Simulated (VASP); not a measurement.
# ZrO2 (Pca2_1) in VASP: a series of runs, part 2 of 2

VASP 6.6.1. The steps go on from the part before.

## (3) Single point, PBE+U

Contents of INCAR:

```
PREC = Accurate
ENCUT = 520
EDIFF = 1E-7
ISMEAR = -1
SIGMA = 0.05
LREAL = F
LASPH = T
NELM = 100
ALGO = Normal
ISIF = 2
LWAVE = F
LCHARG = F
LMAXMIX = 4
LDAU = T
LDAUTYPE = 2
LDAUL = 2 -1
LDAUU = 2 0
LDAUJ = 0 0
LDAUPRINT = 1
GGA = PE
```

Contents of KPOINTS:

```
Automatic mesh
0
Gamma
  4 4 4
```

Contents of POSCAR:

```
ZrO2
1.0
    5.2600000000      0.0000000000      0.0000000000
    0.0000000000      5.0680000000      0.0000000000
    0.0000000000      0.0000000000      5.0770000000
Zr O
4 8
Direct
    0.5300000000      0.7330000000      0.2500000000
    0.4700000000      0.2670000000      0.7500000000
    0.0300000000      0.2670000000      0.2500000000
    0.9700000000      0.7330000000      0.7500000000
    0.7290000000      0.4630000000      0.5000000000
    0.2710000000      0.5370000000      0.0000000000
    0.2290000000      0.5370000000      0.5000000000
    0.7710000000      0.4630000000      0.0000000000
    0.8610000000      0.9320000000      0.3940000000
    0.1390000000      0.0680000000      0.8940000000
    0.3610000000      0.0680000000      0.3940000000
    0.6390000000      0.9320000000      0.8940000000
```

Potentials or basis: VASP PAW PBE potentials, release 64 (Zr_sv, O).

The run is started by

```sh
> cat potpaw_PBE.64/Zr_sv/POTCAR potpaw_PBE.64/O/POTCAR > POTCAR
> mpirun -np 1 vasp_std > vasp.out
```

Hardware: 1 thread of Intel Xeon 6975P-C (Granite Rapids), shared host.

It converged, with:

| Quantity | Value |
| --- | --- |
| Free energy | -110.0749 eV |
| Pressure | 11.3 GPa |
| Largest force | 0.242 eV/Å |
| Band gap on the k mesh | 4.22 eV, indirect (least direct gap 4.34 eV) |

Forces on the atoms (eV/Å):
```
Zr   0.004  0.153  0.044
Zr  -0.004 -0.153  0.044
Zr   0.004 -0.153  0.044
Zr  -0.004  0.153  0.044
O    0.229 -0.059 -0.052
O   -0.229  0.059 -0.052
O    0.229  0.059 -0.052
O   -0.229 -0.059 -0.052
O    0.118  0.034  0.007
O   -0.118 -0.034  0.007
O    0.118 -0.034  0.007
O   -0.118  0.034  0.007
```

Stress tensor (GPa, compression positive):
```
11.45  0.00  0.00
 0.00 11.03  0.00
 0.00  0.00 11.34
```

Levels at points of the mesh, in eV from the valence-band top:
| k point | band 45 | band 46 | band 47 | band 48 | band 49 | band 50 | band 51 | band 52 |
| --- | --- | --- | --- | --- | --- | --- | --- | --- |
| (0.00, 0.00, 0.00) | -0.76 | -0.31 | -0.15 | 0.00 | 4.71 | 4.78 | 4.96 | 5.33 |
| (0.50, 0.00, 0.00) | -0.67 | -0.67 | -0.45 | -0.45 | 4.90 | 4.90 | 5.24 | 5.24 |
| (0.00, 0.50, 0.00) | -0.78 | -0.43 | -0.18 | -0.13 | 4.22 | 4.63 | 4.76 | 5.23 |
| (0.50, 0.50, 0.00) | -0.75 | -0.75 | -0.49 | -0.49 | 4.47 | 4.47 | 4.76 | 4.76 |
| (0.00, 0.00, 0.50) | -0.40 | -0.40 | -0.26 | -0.26 | 4.36 | 4.36 | 4.90 | 4.90 |
| (0.50, 0.00, 0.50) | -0.72 | -0.72 | -0.72 | -0.72 | 4.82 | 4.82 | 4.82 | 4.82 |
| (0.00, 0.50, 0.50) | -0.96 | -0.96 | -0.38 | -0.38 | 4.28 | 4.28 | 4.58 | 4.58 |
| (0.50, 0.50, 0.50) | -0.84 | -0.84 | -0.84 | -0.84 | 4.38 | 4.38 | 4.38 | 4.38 |

Eigenvalues of the final occupation matrices:
```tsv
site	spin	trace	eigenvalues
site 1 d	1	0.67	0.08 0.08 0.13 0.18 0.20
site 1 d	2	0.67	0.08 0.08 0.13 0.18 0.20
site 2 d	1	0.67	0.08 0.08 0.13 0.18 0.20
site 2 d	2	0.67	0.08 0.08 0.13 0.18 0.20
site 3 d	1	0.67	0.08 0.08 0.13 0.18 0.20
site 3 d	2	0.67	0.08 0.08 0.13 0.18 0.20
site 4 d	1	0.67	0.08 0.08 0.13 0.18 0.20
site 4 d	2	0.67	0.08 0.08 0.13 0.18 0.20
```

## (4) Single point, PBE+U

Edit INCAR of step 3 so:

```diff
@@ -16,3 +16,3 @@
 LDAUL = 2 -1
-LDAUU = 2 0
+LDAUU = 3 0
 LDAUJ = 0 0
```

KPOINTS is that of step 3.

POSCAR is that of step 3.

The run is started by

```sh
> cat potpaw_PBE.64/Zr_sv/POTCAR potpaw_PBE.64/O/POTCAR > POTCAR
> mpirun -np 1 vasp_std > vasp.out
```

The run converged. Its results:

```yaml
Free_energy: -107.8442 eV
Pressure: 13.7 GPa
Largest_force: 0.314 eV/Å
Band_gap_on_the_k_mesh: 4.39 eV, indirect (least direct gap 4.52 eV)
```

Forces in eV/Å, atoms in the order of the input:
```
Zr   0.005  0.141 -0.008
Zr  -0.005 -0.141 -0.008
Zr   0.005 -0.141 -0.008
Zr  -0.005  0.141 -0.008
O    0.301 -0.086 -0.017
O   -0.301  0.086 -0.017
O    0.301  0.086 -0.017
O   -0.301 -0.086 -0.017
O    0.084 -0.007  0.025
O   -0.084  0.007  0.025
O    0.084  0.007  0.025
O   -0.084 -0.007  0.025
```

Levels at points of the mesh, in eV from the valence-band top:
| k point | band 44 | band 45 | band 46 | band 47 | band 48 | band 49 | band 50 | band 51 | band 52 | band 53 |
| --- | --- | --- | --- | --- | --- | --- | --- | --- | --- | --- |
| (0.00, 0.00, 0.00) | -0.96 | -0.75 | -0.32 | -0.15 | 0.00 | 4.86 | 4.98 | 5.14 | 5.51 | 5.55 |
| (0.50, 0.00, 0.00) | -0.80 | -0.67 | -0.67 | -0.45 | -0.45 | 5.07 | 5.07 | 5.41 | 5.41 | 5.51 |
| (0.00, 0.50, 0.00) | -0.87 | -0.79 | -0.44 | -0.18 | -0.12 | 4.40 | 4.79 | 4.92 | 5.40 | 5.48 |
| (0.50, 0.50, 0.00) | -1.00 | -0.75 | -0.75 | -0.49 | -0.49 | 4.60 | 4.60 | 4.92 | 4.92 | 5.47 |
| (0.00, 0.00, 0.50) | -0.91 | -0.40 | -0.40 | -0.26 | -0.26 | 4.52 | 4.52 | 5.09 | 5.09 | 5.89 |
| (0.50, 0.00, 0.50) | -1.38 | -0.71 | -0.71 | -0.71 | -0.71 | 4.99 | 4.99 | 4.99 | 4.99 | 5.92 |
| (0.00, 0.50, 0.50) | -1.45 | -0.96 | -0.96 | -0.37 | -0.37 | 4.44 | 4.44 | 4.74 | 4.74 | 5.76 |
| (0.50, 0.50, 0.50) | -1.48 | -0.84 | -0.84 | -0.84 | -0.84 | 4.54 | 4.54 | 4.54 | 4.54 | 5.62 |

Eigenvalues of the final occupation matrices:
```csv
site,spin,trace,eigenvalues
site 1 d,1,0.64,0.07 0.08 0.13 0.17 0.19
site 1 d,2,0.64,0.07 0.08 0.13 0.17 0.19
site 2 d,1,0.64,0.07 0.08 0.13 0.17 0.19
site 2 d,2,0.64,0.07 0.08 0.13 0.17 0.19
site 3 d,1,0.64,0.07 0.08 0.13 0.17 0.19
site 3 d,2,0.64,0.07 0.08 0.13 0.17 0.19
site 4 d,1,0.64,0.07 0.08 0.13 0.17 0.19
site 4 d,2,0.64,0.07 0.08 0.13 0.17 0.19
```

## (5) Single point, PBE+U

Edit INCAR of step 4 so:

```diff
@@ -16,3 +16,3 @@
 LDAUL = 2 -1
-LDAUU = 3 0
+LDAUU = 4 0
 LDAUJ = 0 0
```

KPOINTS is that of step 4.

POSCAR is that of step 4.

The run is started by

```sh
> cat potpaw_PBE.64/Zr_sv/POTCAR potpaw_PBE.64/O/POTCAR > POTCAR
> mpirun -np 1 vasp_std > vasp.out
```

It converged, with:

```
Free energy            : -105.6798 eV
Pressure               : 16.1 GPa
Largest force          : 0.390 eV/Å
Band gap on the k mesh : 4.55 eV, indirect (least direct gap 4.71 eV)
```

Forces on the atoms (eV/Å):
```
Zr   0.005  0.129 -0.059
Zr  -0.005 -0.129 -0.059
Zr   0.005 -0.129 -0.059
Zr  -0.005  0.129 -0.059
O    0.373 -0.113  0.016
O   -0.373  0.113  0.016
O    0.373  0.113  0.016
O   -0.373 -0.113  0.016
O    0.050 -0.048  0.043
O   -0.050  0.048  0.043
O    0.050  0.048  0.043
O   -0.050 -0.048  0.043
```

Stress tensor (GPa, compression positive):
```
15.97  0.00  0.00
 0.00 16.38  0.00
 0.00  0.00 15.97
```

Levels at points of the mesh, in eV from the valence-band top:
```
           k point  band 45  band 46  band 47  band 48  band 49  band 50  band 51  band 52
(0.00, 0.00, 0.00)    -0.73    -0.32    -0.15     0.00     5.01     5.18     5.31     5.70
(0.50, 0.00, 0.00)    -0.66    -0.66    -0.45    -0.45     5.24     5.24     5.57     5.57
(0.00, 0.50, 0.00)    -0.80    -0.44    -0.18    -0.12     4.58     4.96     5.09     5.57
(0.50, 0.50, 0.00)    -0.75    -0.75    -0.48    -0.48     4.74     4.74     5.08     5.08
(0.00, 0.00, 0.50)    -0.40    -0.40    -0.26    -0.26     4.69     4.69     5.29     5.29
(0.50, 0.00, 0.50)    -0.71    -0.71    -0.71    -0.71     5.15     5.15     5.15     5.15
(0.00, 0.50, 0.50)    -0.96    -0.96    -0.37    -0.37     4.60     4.60     4.90     4.90
(0.50, 0.50, 0.50)    -0.84    -0.84    -0.84    -0.84     4.70     4.70     4.70     4.70
```

Eigenvalues of the final occupation matrices:
```csv
site,spin,trace,eigenvalues
site 1 d,1,0.62,0.07 0.08 0.12 0.17 0.19
site 1 d,2,0.62,0.07 0.08 0.12 0.17 0.19
site 2 d,1,0.62,0.07 0.08 0.12 0.17 0.19
site 2 d,2,0.62,0.07 0.08 0.12 0.17 0.19
site 3 d,1,0.62,0.07 0.08 0.12 0.17 0.19
site 3 d,2,0.62,0.07 0.08 0.12 0.17 0.19
site 4 d,1,0.62,0.07 0.08 0.12 0.17 0.19
site 4 d,2,0.62,0.07 0.08 0.12 0.17 0.19
```

A k mesh can miss the band edges.

## (6) Overview

```csv
level,U,gap on the mesh (eV),pressure (GPa),largest force (eV/Å)
PBE,-,3.87,6.5,0.23
PBE+U,Zr d U = 2 eV,4.22,11.3,0.24
PBE+U,Zr d U = 3 eV,4.39,13.7,0.31
PBE+U,Zr d U = 4 eV,4.55,16.1,0.39
```

Alike in all rows: task single point; potentials or basis VASP PAW PBE potentials, release 64 (Zr_sv, O); no spin polarisation; cell as given; k mesh 4 × 4 × 4; cutoff (eV) 520; smearing fermi-dirac 0.05 eV.

On the cell as given the gap runs from 3.87 eV (PBE) to 4.55 eV (PBE+U). The pressure there spans 6.5 GPa (PBE) to 16.1 GPa (PBE+U); a positive pressure means that this level wants a larger cell, a negative one a smaller.

Total energies depend on the potentials used, so only differences within one code and one set of settings carry meaning.
